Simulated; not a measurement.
Runs of the program on Mg2Ge. Symmetry: Fm-3m, No. 225, cubic system. The conventional cell has a = 6.378 Å, b = 6.378 Å, c = 6.378 Å, α = 90.00°, β = 90.00°, γ = 90.00°. Ge (site symmetry m-3m) has 8 Mg at 2.76 Å as nearest neighbours. Mg (site symmetry -43m) is surrounded by 4 Ge at 2.76 Å.

```csv
task,level,cell,smearing,gap on the mesh (eV),pressure (GPa),relaxed volume (Å³/atom)
relaxation of cell and atoms,BLYP+D4,relaxed,fermi-dirac 0.05 eV,0.56,0.0,21.20
relaxation of cell and atoms,RPBE+D4,relaxed,fermi-dirac 0.05 eV,0.30,0.0,21.41
relaxation of cell and atoms,revPBE+D3(BJ),relaxed,fermi-dirac 0.05 eV,0.26,0.0,(b)
relaxation of cell and atoms,BLYP+D3(BJ),relaxed,fermi-dirac 0.05 eV,0.53,0.0,20.24
single point,PBE,as given,gaussian 0.028 eV,(a),1.0,-
```

Alike in all rows: potentials or basis built-in PAW; no spin polarisation; k mesh 7 × 7 × 7; cutoff (eV) 420.

Problem. Estimate the missing entries.

Solution. (a) 0.28; (b) 20.68.

Caveats: odd divisions of the mesh miss points on the zone boundary, where band edges often lie, so the gap on the mesh can be too wide; the plane-wave basis is chosen anew once the cell has moved, so the energies of steps on either side of that aren't comparable (some runs); the PAW data sets come from PBE, with cores solved anew for the run's functional, which leaves a small shift of forces and pressure (some runs).

A k mesh can miss the band edges, and the runs leave out spin-orbit coupling on Ge.

Wall-clock times with 3 atoms in the input: PBE single point, 1.5 s; revPBE+D3(BJ) cell relaxation, 5 s; BLYP+D3(BJ) cell relaxation, 5.4 s; BLYP+D4 cell relaxation, 6.8 s; RPBE+D4 cell relaxation, 7.3 s. They ran on one thread of Intel Xeon at 2.3 GHz. Each time covers all that its run computed. The hosts were shared with other jobs. The program was a development build.
